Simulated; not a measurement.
# CdP2: a trial structure relaxed, part 3 of 3

Where does CdP2 go from the start given, structure reported for this formula (Pna2_1, No. 33)?

DFT PBE, scalar-relativistic, plane waves, PAW. The steps go on from the part before.

## Step 4: Relaxing cell and atoms

File input.yaml:

```yaml
crystal:
  lattice:
    - [10.0100347559, 0.0, 0.0]
    - [0.0, 5.4661420698, 0.0]
    - [0.0, 0.0, 5.2465902637]
  atoms:
    - { symbol: Cd, position: [0.1522559436, 0.1013910855, 0.2604381366] }
    - { symbol: Cd, position: [0.8477440564, 0.8986089145, 0.7604381366] }
    - { symbol: Cd, position: [0.3477440564, 0.6013910855, 0.7604381366] }
    - { symbol: Cd, position: [0.6522559436, 0.3986089145, 0.2604381366] }
    - { symbol: P, position: [0.9935361086, 0.274090171, 0.9108293417] }
    - { symbol: P, position: [0.0064638914, 0.725909829, 0.4108293417] }
    - { symbol: P, position: [0.5064638914, 0.774090171, 0.4108293417] }
    - { symbol: P, position: [0.4935361086, 0.225909829, 0.9108293417] }
    - { symbol: P, position: [0.1198852661, 0.4400654255, 0.6067325217] }
    - { symbol: P, position: [0.8801147339, 0.5599345745, 0.1067325217] }
    - { symbol: P, position: [0.3801147339, 0.9400654255, 0.1067325217] }
    - { symbol: P, position: [0.6198852661, 0.0599345745, 0.6067325217] }
basis:
  ecutwfc: 420
kpoints:
  mp_grid: { grid: [4, 6, 6] }
hamiltonian:
  xc: pbe
scf:
  occupations: { method: gaussian, width: 0.02 }
output:
  forces: true
  stress: true
  eigenvalues: true
relax:
  adjacent_minimum: "off"
  f_tol: 0.01
  max_steps: 80
  cell: { stress_tol: 0.05 }
```

On the command line:

```
> dft run input.yaml --threads 1 --pin off --max-ram 2560MiB --backend cpu --events-out ev --progress --plain --runs-dir out
```

What it wrote:

```text
Warning: RAYON_NUM_THREADS=1 ignored (pool sized by the plan → 1); use --threads N
Engine: dft, x86_64-unknown-linux-gnu
Pseudopotentials: kind: paw
Pseudopotential: Cd, paw, valence charge 20, recommended cutoff 420 eV (normal), Cd.paw
Pseudopotential: P, paw, valence charge 5, recommended cutoff 420 eV (normal), P.paw
Functional definition: PBE
  parameter kappa = 0.804
  parameter beta = 0.06672455060314922
  exchange = pbe_x(kappa = kappa, mu = beta*pi^2/3)
  correlation = pbe_c(beta = beta)
Crystal: 12 atoms, lattice volume = 287.074 Å³
Basis set: ecut = 420 eV, 5607 PW (Γ), exchange–correlation on 144×80×72 points (8 copies of the dense FFT grid, shifted against one another)
Bands: 72, of which v1, the nominal top of the filled ones, is band 60 counted from 1 (59 counted from 0)
Symmetry: 4 space group operations
Space group: Pna21 (ITA 33), of the structure as read, at distance tolerance 6.6e-5 Å
k-points: 48 of 144 (time reversal used)
Non-local potential: Cd, projectors of the file, l = 0: 3, l = 1: 2, l = 2: 2, l = 3: 1
Non-local potential: P, projectors of the file, l = 0: 2, l = 1: 2, l = 2: 2
PAW form: soft (Blöchl's): semilocal exchange-correlation on the pseudo side does not see the compensation charge
PAW one-centre angular grid: Cd, 590 points (default); XC on 64 Gauss nodes
PAW one-centre angular grid: P, 110 points (default); XC on 64 Gauss nodes
Initial density: superposition of atomic densities (neutral atoms: chi_scale 0, normalization atom), corrected by the library's trained network
Initial wavefunctions: pseudopotential atomic-orbital guess
Functional: x = pbe(κ = 0.804, μ = 0.2195149727645171), c = pbe(β = 0.06672455060314922)
SCF iter   1: F=—  HF=-39065.117367 eV  |F-HF|=—  |Δ(HF+E_count)|=         —  Δρ=1.64e-3  dr2=7.38e-3  ethr=1.77e-3  ⟨swp⟩=9.0  Hψ=16157  notcnv=0  defer=10
preconditioner: auto → Resta (q_TF=auto, 2.359 Å⁻¹)  ε∞=5.4  [insulator: Δε(μ)=1.501 eV  Ē_g=9.755 eV  σ=0.020 eV  W_gap=1.00  n_scr=56 (ndim 8)  ℏωp=20.6 eV  f_vac=0.084  D(μ)=0.00/eV (n_scr^D=0)  ε∞_Penn≈5.4]
SCF iter   2: F=—  HF=-39065.116247 eV  |F-HF|=—  |Δ(HF+E_count)|=   1.12e-3  Δρ=9.17e-4  dr2=2.27e-3  ethr=6.15e-6  ⟨swp⟩=3.0  Hψ=7023  notcnv=0  defer=250
SCF iter   3: F=—  HF=-39065.116644 eV  |F-HF|=—  |Δ(HF+E_count)|=   3.98e-4  Δρ=1.76e-4  dr2=1.16e-4  ethr=1.90e-6  ⟨swp⟩=2.0  Hψ=5438  notcnv=0  defer=250
SCF iter   4: F=—  HF=-39065.116679 eV  |F-HF|=—  |Δ(HF+E_count)|=   3.45e-5  Δρ=7.41e-5  dr2=1.77e-5  ethr=9.64e-8  ⟨swp⟩=2.8  Hψ=5623  notcnv=0  defer=250
SCF iter   5: F=—  HF=-39065.116755 eV  |F-HF|=—  |Δ(HF+E_count)|=   7.57e-5  Δρ=2.70e-5  dr2=2.06e-6  ethr=1.48e-8  ⟨swp⟩=2.0  Hψ=5224  notcnv=0  defer=250
SCF iter   6: F=—  HF=-39065.116756 eV  |F-HF|=—  |Δ(HF+E_count)|=   1.65e-6  Δρ=1.20e-5  dr2=3.51e-7  ethr=1.71e-9  ⟨swp⟩=2.0  Hψ=5886  notcnv=0  defer=250
SCF iter   7: F=-39065.116757 eV  HF=-39065.116757 eV  |F-HF|=4.29e-8  |Δ(HF+E_count)|=   2.46e-7  Δρ=2.63e-6  dr2=3.56e-8  ethr=8.33e-11  ⟨swp⟩=12.3  Hψ=16516  notcnv=0
SCF 1 converged in 7 iterations: F = -39065.116757 eV  dr2 = 3.56e-8
relax step   1: F+E_penalty+E_count = -39065.11675663 eV  Δ(F+E_penalty+E_count) = +0.000e0 eV  max|allowed force component| = 1.280e-2 eV/Å  Δτ_max = 0.0000 Å  P = -0.004 GPa  Ω = 287.074 Å³  (7 SCF iters, dr2 threshold 1.00e-7 eV, accepted)
Crystal: 12 atoms, lattice volume = 287.052 Å³
Basis set: ecut = 420 eV, 5611 PW (Γ), exchange–correlation on 144×80×72 points (8 copies of the dense FFT grid, shifted against one another)
Initial density: handed on by an earlier stage of this run
Initial wavefunctions: those handed on with the density
iter 1 solved again at ethr=7.81e-8 eV; its pass at ethr=3.10e-3 eV (dr2=9.38e-5 eV) is discarded
SCF iter   1: F=—  HF=-39065.116896 eV  |F-HF|=—  |Δ(HF+E_count)|=         —  Δρ=2.04e-4  dr2=5.66e-5  ethr=7.81e-8  ⟨swp⟩=4.2  Hψ=15620  notcnv=0  defer=2
preconditioner: auto → Resta (q_TF=auto, 2.359 Å⁻¹)  ε∞=5.4  [insulator: Δε(μ)=1.512 eV  Ē_g=9.761 eV  σ=0.020 eV  W_gap=1.00  n_scr=56 (ndim 8)  ℏωp=20.6 eV  f_vac=0.085  D(μ)=0.00/eV (n_scr^D=0)  ε∞_Penn≈5.4]
SCF iter   2: F=—  HF=-39065.116985 eV  |F-HF|=—  |Δ(HF+E_count)|=   8.90e-5  Δρ=1.14e-4  dr2=1.93e-5  ethr=4.71e-8  ⟨swp⟩=1.3  Hψ=3482  notcnv=0
SCF iter   3: F=—  HF=-39065.116993 eV  |F-HF|=—  |Δ(HF+E_count)|=   7.50e-6  Δρ=1.10e-5  dr2=4.80e-7  ethr=1.61e-8  ⟨swp⟩=2.1  Hψ=4547  notcnv=0
SCF iter   4: F=—  HF=-39065.116993 eV  |F-HF|=—  |Δ(HF+E_count)|=   1.39e-7  Δρ=4.15e-6  dr2=5.36e-8  ethr=4.00e-10  ⟨swp⟩=2.1  Hψ=5518  notcnv=0
SCF iter   5: F=-39065.116993 eV  HF=-39065.116993 eV  |F-HF|=2.69e-9  |Δ(HF+E_count)|=   1.85e-8  Δρ=1.91e-6  dr2=9.71e-9  ethr=1.83e-11  ⟨swp⟩=8.2  Hψ=15578  notcnv=0
SCF 2 converged in 5 iterations: F = -39065.116993 eV  dr2 = 9.71e-9
relax step   2: F+E_penalty+E_count = -39065.11699285 eV  Δ(F+E_penalty+E_count) = -2.362e-4 eV  max|allowed force component| = 7.887e-3 eV/Å  Δτ_max = 0.0039 Å  P = +0.004 GPa  Ω = 287.052 Å³  energy of the carried Pulay correction = +4.434e-6 eV  (5 SCF iters, dr2 threshold 2.20e-8 eV, accepted)
Initial wavefunctions: pseudopotential atomic-orbital guess (no wavefunctions were taken with the density)
iter 1 solved again at ethr=2.04e-7 eV; its pass at ethr=3.10e-3 eV (dr2=2.45e-4 eV) is discarded
SCF iter   1: F=—  HF=-39065.116916 eV  |F-HF|=—  |Δ(HF+E_count)|=         —  Δρ=3.96e-6  dr2=1.84e-8  ethr=2.04e-7  ⟨swp⟩=4.5  Hψ=26042  notcnv=0
eigensolver tolerance schedule: the retry pair's looser diagonalisation over-reported the residual by 13328.51 of it (diagonalisation noise at 7.27 of the residual, at the tolerance the schedule requests for it); recorded, not acted on — ethr = c·dr2/N_el stays at c = 1.0e-1
preconditioner: auto → Resta (q_TF=auto, 2.359 Å⁻¹)  ε∞=5.4  [insulator: Δε(μ)=1.511 eV  Ē_g=9.761 eV  σ=0.020 eV  W_gap=1.00  n_scr=56 (ndim 8)  ℏωp=20.6 eV  f_vac=0.085  D(μ)=0.00/eV (n_scr^D=0)  ε∞_Penn≈5.4]
SCF iter   2: F=—  HF=-39065.117002 eV  |F-HF|=—  |Δ(HF+E_count)|=   8.63e-5  Δρ=2.00e-6  dr2=5.00e-9  ethr=1.53e-11  ⟨swp⟩=4.8  Hψ=9458  notcnv=0
SCF iter   3: F=—  HF=-39065.117002 eV  |F-HF|=—  |Δ(HF+E_count)|=   1.92e-8  Δρ=9.72e-7  dr2=1.92e-9  ethr=4.17e-12  ⟨swp⟩=2.2  Hψ=4351  notcnv=0
SCF iter   4: F=—  HF=-39065.117002 eV  |F-HF|=—  |Δ(HF+E_count)|=   5.86e-9  Δρ=1.91e-7  dr2=1.65e-10  ethr=1.60e-12  ⟨swp⟩=2.0  Hψ=5533  notcnv=0
SCF iter   5: F=-39065.117002 eV  HF=-39065.117002 eV  |F-HF|=0.00e0  |Δ(HF+E_count)|=  2.69e-10  Δρ=9.45e-8  dr2=1.89e-11  ethr=1.00e-12  ⟨swp⟩=6.5  Hψ=13995  notcnv=0
SCF 3 converged in 5 iterations: F = -39065.117002 eV  dr2 = 1.89e-11
relax step   3: F+E_penalty+E_count = -39065.11700228 eV  Δ(F+E_penalty+E_count) = -9.435e-6 eV  max|allowed force component| = 7.885e-3 eV/Å  Δτ_max = 0.0000 Å  P = +0.004 GPa  Ω = 287.052 Å³  stress off target by 4.07e-2 GPa  SCF on the basis re-selected at this cell (its energy is not comparable with the rows above)  (5 SCF iters)
basis re-selected at this cell: Δ(F+E_penalty+E_count) = -9.435e-6 eV, ΔP = -0.000 GPa vs the last step (what re-selecting the basis moved, of the pressure what is left beyond the Pulay correction that the steps carried, after the strain that the cell walked since its last selection, with what the two solves' SCF thresholds leave and, on support functions, any second-order correction that the steps lacked; it is no measure of the basis error at this ecutwfc). This SCF's stress stands 4.07e-2 GPa from its target on what of the cell is left free (relax.cell.stress_tol is 5.00e-2 GPa) and its largest allowed force component is 7.89e-3 eV/Å (relax.f_tol is 1.00e-2 eV/Å): within both
SCF converged after 5 iterations
Free energy (F): -39065.117002 eV
Harris-Foulkes:  -39065.117002 eV  (|F-HF|=0.00e0)
Internal energy: -39065.117002 eV  (E = F + TS)
E sigma→0 (E₀):  -39065.117002 eV
Fermi energy:    7.680010 eV
--- Per-component energies (eV) ---
  E_band       = -2064.240120
  E_kinetic    = 2577.863381
  E_local      = -17277.103155  (includes V_loc(G=0)·N_el)
  E_nonlocal   = 399.724303
  E_hartree    = 7910.417615
  E_xc         = -1198.477930
  E_vxc        = -1371.951214  (∫ρ·V_xc dr)
  E_paw        = -20883.324545  (= ΣΔE_a)
  E_vpaw       = -2213.608328  (= ΣTr[D̂ρ^β])
  E_aug_tail   = 0.000076  (compensation charges beyond the density's cutoff)
  E_ewald      = -10594.216748
  E_smearing   = -0.000000  (= −TS)
  E_closure    = 0.000000  (closes the sum)
  Σ components = -39065.117002   (vs F -39065.117002, Δ=0.00e0)
--- Forces (eV/Å), atoms counted from 1 ---
  atom   1  Cd     0.00310069     0.00119348     0.00192383
  atom   2  Cd    -0.00310069    -0.00119348     0.00192383
  atom   3  Cd    -0.00310069     0.00119348     0.00192383
  atom   4  Cd     0.00310069    -0.00119348     0.00192383
  atom   5  P     -0.00279050     0.00705869     0.00150576
  atom   6  P      0.00279050    -0.00705869     0.00150576
  atom   7  P      0.00279050     0.00705869     0.00150576
  atom   8  P     -0.00279050    -0.00705869     0.00150576
  atom   9  P      0.00788541    -0.00530056    -0.00342981
  atom  10  P     -0.00788541     0.00530056    -0.00342981
  atom  11  P     -0.00788541    -0.00530056    -0.00342981
  atom  12  P      0.00788541     0.00530056    -0.00342981
  max |Σ_I F_I| component: 9.15e-7 eV/Å
--- Stress (GPa, compression-positive) ---
        0.040669       0.000000       0.000000
        0.000000      -0.032465       0.000000
        0.000000       0.000000       0.005053
  P = ⅓ Tr σ = 0.0044 GPa (0.044 kbar)
--- Band table (eV; the first three rows and the last of 48) ---
  k-point 0: bands = ["-95.0898", "-95.0898", "-95.0898", "-95.0898", "-56.1582", "-56.1581", "-56.1581", "-56.1580", "-56.1461", "-56.1460", "-56.1459", "-56.1459", "-56.1376", "-56.1376", "-56.1375", "-56.1374", "-6.2410", "-6.0662", "-3.7952", "-3.6202", "-3.4654", "-3.4435", "-1.7384", "-1.5364", "-1.2542", "-1.2504", "-1.1854", "-1.1802", "-1.1525", "-1.1521", "-1.1176", "-1.1145", "-1.1076", "-1.0177", "-1.0171", "-1.0128", "-0.9666", "-0.9452", "-0.9387", "-0.8070", "-0.7500", "-0.6860", "0.5295", "1.3248", "1.9701", "2.0029", "2.3640", "2.6634", "2.7335", "3.6645", "3.9635", "4.4745", "4.5978", "4.9532", "5.4403", "5.5960", "5.7172", "5.9463", "6.6147", "6.8373", "8.5422", "8.7665", "8.8354", "9.1128", "9.3386", "9.3417", "9.7239", "10.2864", "10.4550", "11.1224", "11.2696", "11.4597"]
  k-point 1: bands = ["-95.0898", "-95.0898", "-95.0898", "-95.0898", "-56.1582", "-56.1581", "-56.1581", "-56.1580", "-56.1461", "-56.1460", "-56.1460", "-56.1459", "-56.1376", "-56.1376", "-56.1375", "-56.1375", "-6.1430", "-5.9760", "-4.2314", "-4.1910", "-3.0435", "-2.9144", "-1.7630", "-1.5993", "-1.2415", "-1.2365", "-1.1940", "-1.1712", "-1.1615", "-1.1445", "-1.1345", "-1.0981", "-1.0893", "-1.0172", "-1.0141", "-1.0088", "-0.9721", "-0.9489", "-0.9426", "-0.8593", "-0.6993", "-0.6746", "0.3588", "1.0524", "2.0262", "2.1279", "2.4005", "2.8326", "2.8735", "3.6181", "4.0704", "4.3447", "4.6730", "4.7652", "5.1451", "5.2929", "5.3948", "6.2240", "6.6364", "6.9244", "8.8998", "8.9055", "8.9738", "8.9891", "9.7404", "9.7543", "9.8036", "10.6076", "10.7361", "10.9522", "11.1868", "11.4577"]
  k-point 2: bands = ["-95.0898", "-95.0898", "-95.0898", "-95.0898", "-56.1582", "-56.1581", "-56.1581", "-56.1581", "-56.1460", "-56.1460", "-56.1460", "-56.1460", "-56.1375", "-56.1375", "-56.1375", "-56.1375", "-5.8568", "-5.7134", "-4.8317", "-4.7904", "-2.5207", "-2.4016", "-1.8500", "-1.7719", "-1.2312", "-1.2104", "-1.2095", "-1.1597", "-1.1594", "-1.1505", "-1.1313", "-1.0843", "-1.0322", "-1.0249", "-1.0246", "-1.0055", "-0.9819", "-0.9630", "-0.9393", "-0.9297", "-0.6821", "-0.4547", "-0.0682", "0.4986", "2.2423", "2.4688", "2.5841", "3.0738", "3.3171", "3.3641", "3.8222", "3.8491", "4.4077", "4.4902", "4.7417", "5.3576", "5.6240", "6.3457", "6.5991", "6.8019", "8.9213", "9.1671", "9.3232", "9.6758", "10.1773", "10.1978", "10.3796", "10.4590", "10.9258", "11.0907", "11.3363", "11.5752"]
  k-point 47: bands = ["-95.0898", "-95.0898", "-95.0898", "-95.0898", "-56.1582", "-56.1582", "-56.1581", "-56.1581", "-56.1460", "-56.1460", "-56.1460", "-56.1460", "-56.1376", "-56.1376", "-56.1375", "-56.1375", "-5.3088", "-5.3088", "-5.2791", "-5.2791", "-2.0831", "-2.0831", "-2.0393", "-2.0393", "-1.2030", "-1.2030", "-1.1809", "-1.1809", "-1.0624", "-1.0624", "-1.0500", "-1.0500", "-1.0178", "-1.0178", "-1.0157", "-1.0157", "-0.9781", "-0.9781", "-0.9305", "-0.9305", "-0.7616", "-0.7616", "-0.4190", "-0.4190", "1.8345", "1.8345", "2.7297", "2.7297", "3.3185", "3.3185", "4.0149", "4.0149", "4.9551", "4.9551", "5.9019", "5.9019", "6.5344", "6.5344", "6.7592", "6.7592", "8.5989", "8.5989", "9.7165", "9.7165", "10.4692", "10.4692", "10.5566", "10.5566", "11.0838", "11.0838", "11.5761", "11.5761"]
--- Relaxed structure (2 steps of the walk, 2 accepted, 1 SCFs on fresh bases) ---
  F+E_penalty+E_count = -39065.11700228 eV   max|allowed force component| = 7.885e-3 eV/Å   (the final SCF, on the basis selected at the relaxed cell)
  cell:  # Å, volume = 287.0524 Å³
    - [9.991968337520255, -1.0659016429589782e-18, 1.1054228053558255e-18]
    - [-5.820529054020427e-19, 5.4766274027915145, -6.383372313712571e-34]
    - [5.793886504173646e-19, -6.126979248441288e-34, 5.245622133018179]
  atoms:
    - { symbol: Cd, position: [0.15196068034538035, 0.10106904171785178, 0.2607814510792508] }
    - { symbol: Cd, position: [0.8480393196546194, 0.8989309582821481, 0.7607814510792509] }
    - { symbol: Cd, position: [0.3480393196546196, 0.6010690417178517, 0.7607814510792509] }
    - { symbol: Cd, position: [0.6519606803453805, 0.39893095828214814, 0.2607814510792508] }
    - { symbol: P, position: [0.9935406269238802, 0.27413912131788093, 0.9107241742751576] }
    - { symbol: P, position: [0.006459373076119577, 0.7258608786821189, 0.4107241742751577] }
    - { symbol: P, position: [0.5064593730761197, 0.774139121317881, 0.4107241742751577] }
    - { symbol: P, position: [0.4935406269238804, 0.22586087868211893, 0.9107241742751576] }
    - { symbol: P, position: [0.11993421292933407, 0.4401923304462361, 0.6064943746455912] }
    - { symbol: P, position: [0.880065787070666, 0.5598076695537636, 0.10649437464559126] }
    - { symbol: P, position: [0.3800657870706659, 0.9401923304462361, 0.10649437464559126] }
    - { symbol: P, position: [0.619934212929334, 0.05980766955376376, 0.6064943746455912] }
```

Wall time 3.9 min (1 thread of Intel Xeon Platinum 8488C (Sapphire Rapids), shared host); peak memory 0.95 GiB.

Relaxation path:

| step | E - E(step 1) (eV/cell) | largest force component (eV/Å) | pressure (GPa) | volume (Å³) |
| --- | --- | --- | --- | --- |
| 1 | 0.0000 | 0.0128 | 0.00 | 287.07 |
| 2 | -0.0002 | 0.0079 | 0.00 | 287.05 |
| 3 | -0.0002 | 0.0079 | 0.00 | 287.05 |

Step 1 is the start. Step 3 repeats the geometry before it on a plane-wave basis chosen anew for that cell, so its energy need not be comparable with the rows above.

|  | before | after | change |
| --- | --- | --- | --- |
| a (Å) | 10.010 | 9.992 | -0.2 % |
| b (Å) | 5.466 | 5.477 | +0.2 % |
| c (Å) | 5.247 | 5.246 | 0.0 % |
| volume (Å³/atom) | 23.92 | 23.92 | 0.0 % |
| shortest distance (Å) | 2.188 | 2.188 | 0.0 % |
| space group (0.01 Å) | Pna2_1 | Pna2_1 | same |

The run keeps the 4 symmetry operations of the start, so it could not have lowered the symmetry.

## Step 5: A further run, with the input changed

File input.yaml:

```yaml
crystal:
  lattice:
    - [9.9919683375, 0.0, 0.0]
    - [0.0, 5.4766274028, 0.0]
    - [0.0, 0.0, 5.245622133]
  atoms:
    - { symbol: Cd, position: [0.1519606803, 0.1010690417, 0.2607814511] }
    - { symbol: Cd, position: [0.8480393197, 0.8989309583, 0.7607814511] }
    - { symbol: Cd, position: [0.3480393197, 0.6010690417, 0.7607814511] }
    - { symbol: Cd, position: [0.6519606803, 0.3989309583, 0.2607814511] }
    - { symbol: P, position: [0.9935406269, 0.2741391213, 0.9107241743] }
    - { symbol: P, position: [0.0064593731, 0.7258608787, 0.4107241743] }
    - { symbol: P, position: [0.5064593731, 0.7741391213, 0.4107241743] }
    - { symbol: P, position: [0.4935406269, 0.2258608787, 0.9107241743] }
    - { symbol: P, position: [0.1199342129, 0.4401923304, 0.6064943746] }
    - { symbol: P, position: [0.8800657871, 0.5598076696, 0.1064943746] }
    - { symbol: P, position: [0.3800657871, 0.9401923304, 0.1064943746] }
    - { symbol: P, position: [0.6199342129, 0.0598076696, 0.6064943746] }
basis:
  ecutwfc: 420
kpoints:
  mp_grid: { grid: [4, 6, 6] }
hamiltonian:
  xc: pbe
scf:
  occupations: { method: fermi_dirac, width: 0.3 }
  n_extra_bands: 0
  max_iter: 100
output:
  forces: true
  eigenvalues: true
  stress: true
```

On the command line:

```
> dft run input.yaml --threads 1 --pin off --max-ram 2560MiB --backend cpu --events-out ev --progress --plain --runs-dir out
```

What it wrote:

```text
Error: inconsistent input (scf.n_extra_bands, scf.occupations.method): n_bands = 60 leaves no empty band above the 60 bands per channel that the deck's 120 electrons occupy, and the occupations search for the Fermi level (a smearing at a finite width, or tetrahedra): a level found among occupied bands alone can fill a metal as an insulator; raise scf.n_extra_bands until at least 61 bands are solved (omitted, it auto-derives to 80) (see scf.n_extra_bands in the input reference)
```

Wall time 0.08 s (1 thread of Intel Xeon Platinum 8488C (Sapphire Rapids), shared host); peak memory 0.088 GiB.

## Step 6: What went wrong

The program refused the input before any cycle. The line that matters: «inconsistent input (scf.n_extra_bands, scf.occupations.method): n_bands = 60 leaves no empty band above the 60 bands per channel that the deck's 120 electrons occupy ...»

The suspect setting: scf.occupations.method is fermi_dirac; scf.occupations.width is 0.3; scf.n_extra_bands is 0. The band count leaves no room above the highest filled state.

The cure: delete scf.n_extra_bands (the default then holds) and set scf.occupations.method to gaussian and scf.occupations.width to 0.02.

## Step 7: Results

This closing draws on all 3 parts. Changes of volume or cell count from the first structure of part 1.

Formation energies count from the elements, computed with the same settings in runs not shown here.

| quantity | value |
| --- | --- |
| cell | a = 9.992 Å, b = 5.477 Å, c = 5.246 Å, α = 90.00°, β = 90.00°, γ = 90.00° |
| space group | Pna2_1 (No. 33) |
| volume | 23.92 Å³/atom |
| gap on the mesh | 1.51 eV |
| formation energy from the elements | -0.160 eV/atom |

In words: The space group stayed Pna2_1, and from the first guess the volume went from 23.07 to 23.92 Å³/atom. With -0.16 eV/atom it lies under the elements, which doesn't yet make it stable against other compounds of them.

The gaps are Kohn-Sham values of a semilocal functional, not quasiparticle or optical gaps. Such gaps usually fall short of the measured ones.
